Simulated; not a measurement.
**A point defect in ZrO2**

Computed with an electronic-structure code, DFT PBE, scalar-relativistic, plane waves, PAW. Run with 420 eV cutoff, 2×2×2 k-mesh, shifted by half a step, Gaussian smearing of 0.01 eV, collinear spin in charge 0 alone.

Host crystal, relaxed:

```cif
data_structure
_symmetry_space_group_name_H-M 'P 1'
_symmetry_Int_Tables_number 1
_cell_length_a 5.3238
_cell_length_b 5.0981
_cell_length_c 5.1280
_cell_angle_alpha 90.000
_cell_angle_beta 90.000
_cell_angle_gamma 90.000
_cell_volume 139.18
loop_
_atom_site_label
_atom_site_type_symbol
_atom_site_fract_x
_atom_site_fract_y
_atom_site_fract_z
_atom_site_occupancy
Zr1 Zr 0.03060 0.73424 0.74990 1
Zr2 Zr 0.53060 0.26576 0.74990 1
Zr3 Zr 0.96940 0.26576 0.24990 1
Zr4 Zr 0.46940 0.73424 0.24990 1
O1 O 0.22600 0.46540 0.50149 1
O2 O 0.36446 0.93496 0.60461 1
O3 O 0.86446 0.06504 0.60461 1
O4 O 0.72600 0.53460 0.50149 1
O5 O 0.13554 0.93496 0.10461 1
O6 O 0.77400 0.53460 0.00149 1
O7 O 0.63554 0.06504 0.10461 1
O8 O 0.27400 0.46540 0.00149 1
```

Supercell of 48 atoms, rows in host cell vectors: 1 -1 -1; -1 -1 1; -1 1 -1. Atoms relax at the host's cell, keeping the symmetry that the supercell leaves at the site. The cell is small, so energies carry finite-size errors of tenths of an eV. The host's Kohn–Sham gap is 3.85 eV. Atoms are taken from and returned to the elements' standard states. Charged cells are corrected for image charges with the computed static dielectric tensor (mean 29.0) and aligned with the host's potential at far atoms (alignment terms reach 0.02 eV). No band-filling term is added, and the Fermi level counts from the host's valence band top.

The defect is a foreign atom on an O site at (0.226, 0.465, 0.501) of the host cell.

```tsv
charge	E_f at the valence band top (eV)	over the neutral state (eV)	moment (μB)	largest move (Å)	atoms near the site
+1	4.59	-0.86	0.00	0.83	1 O at 1.53 Å, 1 Zr at 2.10 Å, 1 Zr at 2.26 Å, 1 Zr at 2.32 Å, 1 O at 2.49 Å, 1 O at 2.56 Å, 1 O at 2.63 Å, 1 O at 2.96 Å
0	5.45	0.00	1.00	0.13	1 Zr at 2.14 Å, 1 Zr at 2.20 Å, 1 Zr at 2.24 Å, 1 Zr at 2.42 Å, 1 O at 2.55 Å, 1 O at 2.59 Å, 1 O at 2.65 Å, 1 O at 2.72 Å, 2 O at 2.73 Å
-1	5.93	0.48	0.00	0.07	1 Zr at 2.10 Å, 1 Zr at 2.11 Å, 2 Zr at 2.20 Å, 1 O at 2.59 Å, 1 O at 2.60 Å, 1 O at 2.62 Å, 1 O at 2.71 Å
```

Among the charges computed the stable one is +1 at the valence band top, changing to -1 at 0.67 eV. Other sites of the defect weren't tried.

**Question.** Which element is it? Judge by the nearest distance in charge 0 and covalent radii.
A. Ru
B. N
C. In
D. Zr
E. W

**Answer.** B. The nearest neighbour is Zr at 2.14 Å, and the summed covalent radii with Zr are 3.17 Å for In, 2.46 Å for N, 3.21 Å for Ru, 3.37 Å for W, 3.50 Å for Zr, so N fits best. Bonds can miss such sums by a tenth of an ångström or more.

Timing: 7 of the runs behind this (inputs of 2 to 48 atoms) took 4 s to 9 min of wall time each (median 39 s), on 1 to 4 threads of Arm Neoverse V1 or Arm Neoverse V2 (where recorded). Among them: PBE single point, 19 s on 4 threads; PBE relaxation (3 runs), 2.9 to 9 min each on 4 threads. Launch command of the longest: `dft run input.yaml --threads 4 --pin off --max-ram 10240MiB --backend cpu --events-out ev --progress --plain --runs-dir out`. This isn't a like-for-like benchmark. Some machines were shared with other jobs. The program was a development build.
